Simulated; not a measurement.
Crystal: Hf2AlSi.

```
Hf Si Al
1.0
     3.82768    0.00000    0.00000
     0.00000    1.89009    5.04267
     0.00000   -1.89009    5.04267
Hf Si Al
2 1 1
Cartesian
  0.0000 0.0000 1.4792
  1.9138 0.0000 8.6111
  0.0000 0.0000 4.2477
  1.9138 0.0000 5.8327
```

The cell comes from a database or a generator and needn't be the stable form of this composition.

Base run:

* Program: an electronic-structure code
* Functional: LDA
* Potentials or basis: all-electron LAPW, scalar-relativistic
* Cutoff: 197 eV
* Density cutoff: 788 eV
* Basis error allowed: 0.002 eV/atom
* k mesh: 7 × 8 × 8
* Occupations: fermi-dirac, width 0.05 eV
* Spin: no spin polarisation

Its results: pressure -7.3 GPa; largest force 0.124 eV/Å.

Q: The run is repeated on the same cell with these changes: functional from LDA to PBEsol. What comes out?

A: Pressure -4.0 GPa; largest force 0.095 eV/Å.

PBEsol binds less tightly than LDA, so the same cell stands under more pressure.

Not every run made on this cell is shown here.

Wall time of the runs with 4 atoms in the input: LDA band structure, 83 s; PBEsol band structure, 83 s. They ran on 2 threads of Arm Neoverse V2. This isn't a like-for-like benchmark. The hosts were shared, and the program was a development build.
